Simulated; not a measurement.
NiO2:

```xyz
3
Lattice="2.4377 -1.4070 0.0000 2.4377 1.4070 0.0000 -1.6073 0.0000 4.5253" Properties=species:S:1:pos:R:3 pbc="T T T"
Ni    0.0000    0.0000    0.0000
O     0.0413    0.0000    3.4800
O     3.2268    0.0000    1.0453
```

| Property | Result |
| --- | --- |
| Program | unnamed code |
| Task | relaxation of cell and atoms |
| Functional | PBEsol |
| Potentials or basis | all-electron LAPW, scalar-relativistic |
| Basis error allowed | 0.002 eV/atom |
| k mesh | 11 × 11 × 6 |
| Occupations | fermi-dirac, width 0.05 eV |
| Spin | collinear spin, ferromagnetic start |
| Starting moments | [1.0, 0.0, 0.0] μB |

At the start: volume 10.35 Å³/atom.

Question: Where does the relaxation end?

Answer: Over 9 steps the energy falls by 99.8 meV/atom and the volume is 11.00 Å³/atom (+6.3 %); space group R-3m (No. 166, to 0.05 Å); moment 0.00 μB per cell.

The path:
```tsv
step	energy change (eV)	largest force (eV/Å)	volume (Å³)
1	0.0000	2.1216	31.04
2	-0.2174	1.0616	31.78
3	-0.2822	0.5678	32.20
4	-0.2992	0.0108	32.26
5	-0.2992	0.0037	32.32
6	-0.2994	0.0077	32.72
7	-0.2995	0.0024	32.93
8	-0.2995	0.0002	33.01
9	-0.2995	0.0002	33.01
```

Final structure:
```
CELL_PARAMETERS angstrom
2.41176 -1.39254 -0.00086
2.41176 1.39254 -0.00086
-1.59182 0.00000 4.91460
ATOMIC_POSITIONS crystal
Ni 0.00000 0.00000 0.00000
O 0.27063 0.27063 0.81019
O 0.72937 0.72937 0.18981
```

Caveat: the starting moments weren't kept.

The PBEsol cell relaxation behind this (3 atoms in its input) took 5.6 min of wall time on 4 threads of Intel Xeon Platinum 8259CL (Skylake/Cascade Lake), with a peak memory of 1.4 GiB. Launch command: `dft run input.yaml --threads 4 --pin off --max-ram 12288MiB --backend cpu --events-out ev --progress --plain --runs-dir out`. The host was shared, so the time is rough. The program was a development build.
